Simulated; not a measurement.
**TiSi: how settings move the results**

Aim, for TiSi: see how the k-point mesh shifted by half a step moves the results.

Program: an electronic-structure code. Level of theory: DFT PBE, scalar-relativistic, plane waves, PAW. These are calculated values, not measurements.

4 further runs of the same task are left out: 3 for a known fault of the program, 1 set aside as unsound or not needed.

## 1. Starting point

It takes space group Pmm2 (No. 25, orthorhombic). Conventional cell: a = 3.618 Å, b = 6.492 Å, c = 4.973 Å, α = 90.00°, β = 90.00°, γ = 90.00°. Around Ti (site symmetry mm2) lie 6 Si at 2.31 to 2.54 Å. Ti (site symmetry mm2) is surrounded by 6 Si at 2.51 to 2.58 Å. Around Ti (site symmetry mm2) lie 4 Si at 2.44 Å. Ti (site symmetry mm2) is surrounded by 6 Si at 2.41 to 2.63 Å. Si (site symmetry m) is surrounded by 6 Ti at 2.41 to 2.58 Å. Si (site symmetry m) has 5 Ti at 2.31 to 2.63 Å as nearest neighbours.

Coordinates:

```
CELL_PARAMETERS angstrom
3.61800 0.00000 0.00000
0.00000 6.49200 0.00000
0.00000 0.00000 4.97300
ATOMIC_POSITIONS crystal
Ti 0.00000 0.50000 0.00000
Ti 0.50000 0.50000 0.50000
Ti 0.50000 0.00000 0.50000
Ti 0.00000 0.00000 0.00000
Si 0.00000 0.76600 0.62500
Si 0.00000 0.23400 0.62500
Si 0.50000 0.28800 0.07800
Si 0.50000 0.71200 0.07800
```

Source of the structure: the Crystallography Open Database. It is taken as it stands there.

## 2. The base run, which the others are set against

input.yaml

```yaml
crystal:
  lattice:
    - [3.618, 0.0, 0.0]
    - [0.0, 6.492, 0.0]
    - [0.0, 0.0, 4.973]
  atoms:
    - { symbol: Ti, position: [0.0, 0.5, 0.0] }
    - { symbol: Ti, position: [0.5, 0.5, 0.5] }
    - { symbol: Ti, position: [0.5, 0.0, 0.5] }
    - { symbol: Ti, position: [0.0, 0.0, 0.0] }
    - { symbol: Si, position: [0.0, 0.766, 0.625] }
    - { symbol: Si, position: [0.0, 0.234, 0.625] }
    - { symbol: Si, position: [0.5, 0.288, 0.078] }
    - { symbol: Si, position: [0.5, 0.712, 0.078] }
basis:
  ecutwfc: 420
kpoints:
  mp_grid: { grid: [10, 6, 8] }
hamiltonian:
  xc: pbe
scf:
  occupations: { method: gaussian, width: 0.1 }
output:
  forces: true
  stress: true
  eigenvalues: true
  populations: true
```

Its results, from an earlier run: -1567.8428 eV/atom at zero smearing, pressure 17.56 GPa, largest force 3.482 eV/Å, no gap on the mesh, in 7 SCF cycles and 74 s.

## 3. K-point mesh shifted by half a step: 6×4×4

input.yaml

```yaml
crystal:
  lattice:
    - [3.618, 0.0, 0.0]
    - [0.0, 6.492, 0.0]
    - [0.0, 0.0, 4.973]
  atoms:
    - { symbol: Ti, position: [0.0, 0.5, 0.0] }
    - { symbol: Ti, position: [0.5, 0.5, 0.5] }
    - { symbol: Ti, position: [0.5, 0.0, 0.5] }
    - { symbol: Ti, position: [0.0, 0.0, 0.0] }
    - { symbol: Si, position: [0.0, 0.766, 0.625] }
    - { symbol: Si, position: [0.0, 0.234, 0.625] }
    - { symbol: Si, position: [0.5, 0.288, 0.078] }
    - { symbol: Si, position: [0.5, 0.712, 0.078] }
basis:
  ecutwfc: 420
kpoints:
  mp_grid: { grid: [6, 4, 4], shift: [0.5, 0.5, 0.5] }
hamiltonian:
  xc: pbe
scf:
  occupations: { method: gaussian, width: 0.1 }
output:
  forces: true
  stress: true
  eigenvalues: true
```

Run with:

```sh
dft run input.yaml --threads 2 --pin off --max-ram 5120MiB --backend cpu --events-out ev --progress --plain --runs-dir out
```

## 4. K-point mesh shifted by half a step set to 8×4×6

input.yaml: that of step 3 with these lines changed.

```diff
@@ -17,3 +17,3 @@
 kpoints:
-  mp_grid: { grid: [6, 4, 4], shift: [0.5, 0.5, 0.5] }
+  mp_grid: { grid: [8, 4, 6], shift: [0.5, 0.5, 0.5] }
 hamiltonian:
```

## 5. K-point mesh shifted by half a step: 8×6×6

input.yaml: that of step 4 with these lines changed.

```diff
@@ -17,3 +17,3 @@
 kpoints:
-  mp_grid: { grid: [8, 4, 6], shift: [0.5, 0.5, 0.5] }
+  mp_grid: { grid: [8, 6, 6], shift: [0.5, 0.5, 0.5] }
 hamiltonian:
```

(Steps that only read results are left out.)

**Question.** What does this series show? Wanted: largest energy shift, k-point mesh shifted by half a step.

**Answer**, as computed:

| quantity | value |
| --- | --- |
| largest energy shift, k-point mesh shifted by half a step | 2.51 meV/atom at 6×4×4 |

What this shows: The densest shifted mesh lands 0.25 meV/atom from the base run. The listed cell is far from this method's equilibrium (17.6 GPa, forces up to 3.48 eV/Å), so its values are not those of the relaxed crystal.

Run times: 4 of the runs behind this (PBE single point; inputs of 8 atoms) took 7.2 to 74 s of wall time each, on 2 threads of Intel Xeon at 2.5 GHz (Skylake/Cascade Lake). The hosts were shared, so the times are rough. The program was a development build.
